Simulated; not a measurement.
The system is HfS2.

```
CELL_PARAMETERS angstrom
3.73424 0.00000 0.00000
-1.86712 3.23395 0.00000
0.00000 0.00000 6.21292
ATOMIC_POSITIONS crystal
Hf 0.00000 0.00000 0.00000
S 0.33333 0.66667 0.23605
S 0.66667 0.33333 0.76395
```

The cell is a database's computed one.

The cell isn't the ideal one: cell stretched.

```yaml
Program: an electronic-structure code
Task: relaxation of cell and atoms
Functional: PBEsol
Dispersion: D3(BJ)
Potentials_or_basis: all-electron LAPW, scalar-relativistic
Basis_error_allowed: 0.001 eV/atom
k_mesh: 8 × 8 × 5
Occupations: cold, width 0.1 eV
Spin: no spin polarisation
Hubbard_terms: Hf d U = 6.2 eV
```

At the start: volume 25.01 Å³/atom.

Task: How do energy, volume and symmetry change on relaxing?

Result: Over 7 steps the energy falls by 50.7 meV/atom and the volume is 21.27 Å³/atom (-14.9 %); space group P-3m1 (No. 164, to 0.05 Å).

Step by step:
| step | energy change (eV) | largest force (eV/Å) | volume (Å³) |
| --- | --- | --- | --- |
| 1 | 0.0000 | 0.5618 | 75.03 |
| 2 | -0.0745 | 0.6180 | 69.15 |
| 3 | -0.1457 | 0.2027 | 64.30 |
| 4 | -0.1508 | 0.0825 | 64.17 |
| 5 | -0.1518 | 0.0022 | 63.91 |
| 6 | -0.1518 | 0.0001 | 63.82 |
| 7 | -0.1520 | 0.0002 | 63.82 |

Final structure:
```cif
data_structure
_symmetry_space_group_name_H-M 'P 1'
_symmetry_Int_Tables_number 1
_cell_length_a 3.6518
_cell_length_b 3.6518
_cell_length_c 5.5258
_cell_angle_alpha 90.000
_cell_angle_beta 90.000
_cell_angle_gamma 120.000
_cell_volume 63.82
loop_
_atom_site_label
_atom_site_type_symbol
_atom_site_fract_x
_atom_site_fract_y
_atom_site_fract_z
_atom_site_occupancy
Hf1 Hf 0.00000 0.00000 0.00000 1
S1 S 0.33333 0.66667 0.25764 1
S2 S 0.66667 0.33333 0.74236 1
```

Caveat: U is the effective U less J, on atomic orbitals that reach past the spheres.

A run of the PBEsol+D3(BJ)+U cell relaxation behind this (3 atoms in its input) took 78 s of wall time on 2 threads of Intel Xeon Platinum 8375C (Ice Lake), with a peak memory of 0.53 GiB. Command: `dft run input.yaml --threads 2 --pin off --max-ram 5120MiB --backend cpu --events-out ev --progress --plain --runs-dir out`. The host was shared, so the time is rough. The program was a development build.
